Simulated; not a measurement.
# InTe (Fm-3m): further runs

The runs below take InTe through single point, with PBE.

Everything below comes from runs of the program. Logs are shortened: lines on timing, memory, paths and dates and some standing lists are left out, and cuts for length are marked.

**1. The structure**

It takes space group Fm-3m (No. 225, cubic). The conventional cell has a = 6.160 Å, b = 6.160 Å, c = 6.160 Å, α = 90.00°, β = 90.00°, γ = 90.00°. Around Te (site symmetry m-3m) lie 6 In at 3.08 Å. In (site symmetry m-3m) is surrounded by 6 Te at 3.08 Å.

**2. Single point, PBE**

Contents of input.yaml:

```yaml
crystal:
  lattice:
    - [0.0, 3.08, 3.08]
    - [3.08, 0.0, 3.08]
    - [3.08, 3.08, 0.0]
  atoms:
    - { symbol: Te, position: [0.5, 0.5, 0.5] }
    - { symbol: In, position: [0.0, 0.0, 0.0] }
kpoints:
  mp_grid: { grid: [8, 8, 8] }
scf:
  occupations: { method: gaussian, width: 0.011 }
hamiltonian:
  xc: pbe
  pseudopotentials: { kind: all_electron, lapw: { basis_error: 0.001 } }
output:
  forces: true
  stress: true
  eigenvalues: true
```

Potentials or basis: all-electron LAPW, scalar-relativistic.

Run with:

```sh
dft run input.yaml --threads 1 --pin off --max-ram 3072MiB --backend cpu --events-out ev --progress --plain --runs-dir out
```

Standard output:

```text
Warning: RAYON_NUM_THREADS=1 ignored (pool sized by the plan → 1); use --threads N
LAPW: plane waves up to 7.220 Å⁻¹, error target 1.0e-3 eV per atom; small_component_spin mean_spin; In in spheres of 1.559 Å, 21 of its electrons in bands, Dirac shells []; Te in spheres of 1.521 Å, 24 of its electrons in bands, Dirac shells [] (how accurate: hamiltonian.pseudopotentials.lapw.basis_error, Limitations)
Engine: dft, x86_64-unknown-linux-gnu
Pseudopotentials: kind: all_electron
Pseudopotential: Te, LAPW, valence charge 24, lapw/all_electron/scalar/gaussian/Te, Koelling and Harmon's equation, gaussian nucleus
Pseudopotential: In, LAPW, valence charge 21, lapw/all_electron/scalar/gaussian/In, Koelling and Harmon's equation, gaussian nucleus
Functional definition: PBE
  parameter kappa = 0.804
  parameter beta = 0.06672455060314922
  exchange = pbe_x(kappa = kappa, mu = beta*pi^2/3)
  correlation = pbe_c(beta = beta)
Crystal: 2 atoms, lattice volume = 58.436 Å³
Basis set: ecut = 198.6157181325312 eV, 339 PW (Γ), exchange–correlation at level 2
Bands: 27, of which v1, the nominal top of the filled ones, is band 23 counted from 1 (22 counted from 0)
Symmetry: 48 space group operations
Space group: Fm-3m (ITA 225), of the structure as read, at distance tolerance 3.9e-5 Å
k-points: 29 of 512
Non-local potential: Te, projectors of the file, none
Non-local potential: In, projectors of the file, none
Initial density: superposition of atomic densities (chi_scale 0.1, normalization cell, long waves kept (reshape's long-wave potential 0.00 eV rms))
Initial wavefunctions: plane waves of lowest kinetic energy (no species holds an atomic orbital)
Functional: x = pbe(κ = 0.804, μ = 0.2195149727645171), c = pbe(β = 0.06672455060314922)
iter 1 solved again at ethr=3.91e-4 eV; its pass at ethr=1.00e-1 eV (dr2=1.76e-1 eV) is discarded
SCF iter   1: F=—  HF=-344930.939874 eV  |F-HF|=—  |Δ(HF+E_count)|=         —  Δρ=1.26e-2  dr2=1.76e-1  ethr=3.91e-4  ⟨swp⟩=2.8  Hψ=5066  notcnv=0
preconditioner: auto → LDOS  [insulator: Δε(μ)=0.083 eV  Ē_g=14.072 eV  σ=0.011 eV  W_gap=0.79  n_scr=14 (ndim 8)  ℏωp=21.2 eV  f_vac=0.022  D(μ)=6.91/eV (n_scr^D=112)  ε∞_Penn≈3.3  β→1.0]
SCF iter   2: F=—  HF=-344930.923583 eV  |F-HF|=—  |Δ(HF+E_count)|=   1.63e-2  Δρ=8.69e-3  dr2=1.07e-1  ethr=3.91e-4  ⟨swp⟩=2.0  Hψ=2407  notcnv=0
SCF iter   3: F=—  HF=-344930.917820 eV  |F-HF|=—  |Δ(HF+E_count)|=   5.76e-3  Δρ=6.34e-3  dr2=5.65e-2  ethr=2.37e-4  ⟨swp⟩=2.0  Hψ=2407  notcnv=0
SCF iter   4: F=—  HF=-344930.888933 eV  |F-HF|=—  |Δ(HF+E_count)|=   2.89e-2  Δρ=4.29e-3  dr2=2.38e-2  ethr=1.26e-4  ⟨swp⟩=2.3  Hψ=2416  notcnv=0
iter 5 solved again at ethr=2.86e-6 eV; its pass at ethr=5.30e-5 eV (dr2=1.29e-3 eV) is discarded
SCF iter   5: F=—  HF=-344930.880800 eV  |F-HF|=—  |Δ(HF+E_count)|=   8.13e-3  Δρ=1.08e-3  dr2=1.29e-3  ethr=2.86e-6  ⟨swp⟩=2.0  Hψ=4023  notcnv=0
SCF iter   6: F=—  HF=-344930.880328 eV  |F-HF|=—  |Δ(HF+E_count)|=   4.72e-4  Δρ=4.88e-4  dr2=2.47e-4  ethr=2.86e-6  ⟨swp⟩=2.0  Hψ=2400  notcnv=0
SCF iter   7: F=—  HF=-344930.880384 eV  |F-HF|=—  |Δ(HF+E_count)|=   5.59e-5  Δρ=1.53e-4  dr2=2.25e-5  ethr=5.50e-7  ⟨swp⟩=3.0  Hψ=2433  notcnv=0
SCF iter   8: F=—  HF=-344930.880397 eV  |F-HF|=—  |Δ(HF+E_count)|=   1.28e-5  Δρ=2.21e-5  dr2=1.76e-7  ethr=4.99e-8  ⟨swp⟩=3.0  Hψ=2407  notcnv=0
SCF iter   9: F=-344930.880397 eV  HF=-344930.880397 eV  |F-HF|=1.01e-8  |Δ(HF+E_count)|=   4.30e-7  Δρ=3.23e-6  dr2=3.51e-9  ethr=3.92e-10  ⟨swp⟩=3.0  Hψ=2413  notcnv=0
SCF 1 converged in 9 iterations: F = -344930.880397 eV  dr2 = 3.51e-9
SCF converged after 9 iterations
Free energy (F): -344930.880397 eV
Harris-Foulkes:  -344930.880397 eV  (|F-HF|=1.01e-8)
Internal energy: -344930.879885 eV  (E = F + TS)
E sigma→0 (E₀):  -344930.880141 eV
Entropy (-TS):   -0.000512 eV (-0.256 meV/atom)
Fermi energy:    12.683759 eV
--- Per-component energies (eV) ---
  E_band       = -1652.880830
  E_kinetic    = 363245.484952
  E_xc         = -9144.867649
  E_electrostatic = -699031.497187  (all electrons and nuclei)
  E_smearing   = -0.000512  (= −TS)
  E_closure    = 0.000000  (closes the sum)
  E_atoms      = -344924.661949  (free atoms, spherical and without spin; not in F)
  Σ components = -344930.880397   (vs F -344930.880397, Δ=0.00e0)
  Basis errors (estimates in eV, not in F): energy 3.4e-4 per atom: plane waves 3.2e-4 (1.8e-4 summed), levels above the bands 0.0e0, relativity 1.8e-8, radial functions 2.0e-5, core shells 4.5e-9; eigenvalues (radial functions only) 1.7e-6; not estimated: angular momenta, meshes, grids; target (lapw.basis_error) 1.0e-3; muffin-tin radii In 1.559 Å, Te 1.521 Å
--- Forces (eV/Å), atoms counted from 1 ---
  atom   1  Te    -0.00000000     0.00000000     0.00000000
  atom   2  In     0.00000000    -0.00000000     0.00000000
  max |Σ_I F_I| component: 2.01e-30 eV/Å
--- Stress (GPa, compression-positive) ---
        3.064948       0.000000      -0.000000
        0.000000       3.064948      -0.000000
       -0.000000      -0.000000       3.064948
  P = ⅓ Tr σ = 3.0649 GPa (30.649 kbar)
--- Band table (eV; the first three rows and the last of 29) ---
  k-point 0: bands = ["-147.1081", "-103.0845", "-97.1472", "-97.1472", "-97.1472", "-61.5687", "-61.5687", "-61.5687", "-24.4825", "-24.4825", "-24.4793", "-24.4793", "-24.4793", "-2.1742", "-2.1742", "-2.1525", "-2.1525", "-2.1525", "-0.0786", "10.3377", "10.9129", "10.9129", "10.9129", "17.8710", "17.8710", "17.8710", "18.1139"]
  k-point 1: bands = ["-147.1081", "-103.0845", "-97.1472", "-97.1472", "-97.1472", "-61.5687", "-61.5687", "-61.5687", "-24.4825", "-24.4825", "-24.4793", "-24.4792", "-24.4792", "-2.1785", "-2.1785", "-2.1525", "-2.1491", "-2.1491", "0.0505", "8.9136", "10.9330", "10.9330", "12.1524", "16.8279", "16.9604", "16.9604", "18.2235"]
  k-point 2: bands = ["-147.1081", "-103.0845", "-97.1472", "-97.1472", "-97.1472", "-61.5687", "-61.5687", "-61.5687", "-24.4824", "-24.4824", "-24.4791", "-24.4789", "-24.4789", "-2.1902", "-2.1902", "-2.1530", "-2.1395", "-2.1395", "0.4067", "7.3190", "11.0018", "11.0018", "13.1431", "15.7260", "15.7337", "15.7337", "18.5896"]
  k-point 28: bands = ["-147.1081", "-103.0845", "-97.1472", "-97.1472", "-97.1472", "-61.5687", "-61.5687", "-61.5687", "-24.4827", "-24.4819", "-24.4787", "-24.4787", "-24.4776", "-2.3149", "-2.1836", "-2.1425", "-2.1425", "-2.1103", "1.6979", "7.0516", "8.1058", "8.1058", "12.8786", "15.1353", "17.8657", "17.8657", "20.7021"]
```

Run time: 13 s. Hardware: 1 thread of Intel Xeon Platinum 8259CL at 2.50GHz (Skylake/Cascade Lake), shared host; peak memory 0.37 GiB.

Results:

```yaml
Free_energy: -344930.8804 eV
Pressure: 3.1 GPa
Band_gap_on_the_k_mesh: none (metal or under the smearing width)
```

Levels at points of the mesh, in eV from the Fermi level:
| k point | band 21 | band 22 | band 23 | band 24 | band 25 | band 26 |
| --- | --- | --- | --- | --- | --- | --- |
| (0.00, 0.00, 0.00) | -1.77 | -1.77 | -1.77 | 5.19 | 5.19 | 5.19 |
| (0.00, 0.00, -0.50) | -1.52 | -1.52 | 1.00 | 1.82 | 1.82 | 2.00 |
| (0.00, -0.50, -0.50) | -4.14 | -3.41 | -3.41 | 2.63 | 6.78 | 6.78 |

Spin-orbit coupling is left out, which matters for the levels of Te.

**3. Single point, PBE**

input.yaml, as its differences from that of step 2:

```diff
@@ -11,3 +11,3 @@
 scf:
-  occupations: { method: gaussian, width: 0.011 }
+  occupations: { method: gaussian, width: 0.025 }
 hamiltonian:
```

Potentials or basis: all-electron LAPW, scalar-relativistic.

Run with:

```sh
dft run input.yaml --threads 1 --pin off --max-ram 3072MiB --backend cpu --events-out ev --progress --plain --runs-dir out
```

Run time: 11 s. Hardware: 1 thread of Intel Xeon Platinum 8259CL at 2.50GHz (Skylake/Cascade Lake), shared host; peak memory 0.36 GiB.

It converged, with:

```
Free energy            : -344930.8811 eV
Pressure               : 3.0 GPa
Band gap on the k mesh : none (metal or under the smearing width)
```

Levels at points of the mesh, in eV from the Fermi level:
| k point | band 21 | band 22 | band 23 | band 24 | band 25 | band 26 |
| --- | --- | --- | --- | --- | --- | --- |
| (0.00, 0.00, 0.00) | -1.77 | -1.77 | -1.77 | 5.19 | 5.19 | 5.19 |
| (0.00, 0.00, -0.50) | -1.51 | -1.51 | 1.01 | 1.83 | 1.83 | 2.00 |
| (0.00, -0.50, -0.50) | -4.13 | -3.41 | -3.41 | 2.64 | 6.78 | 6.78 |

The run has no spin-orbit coupling, so splittings on Te are missing.
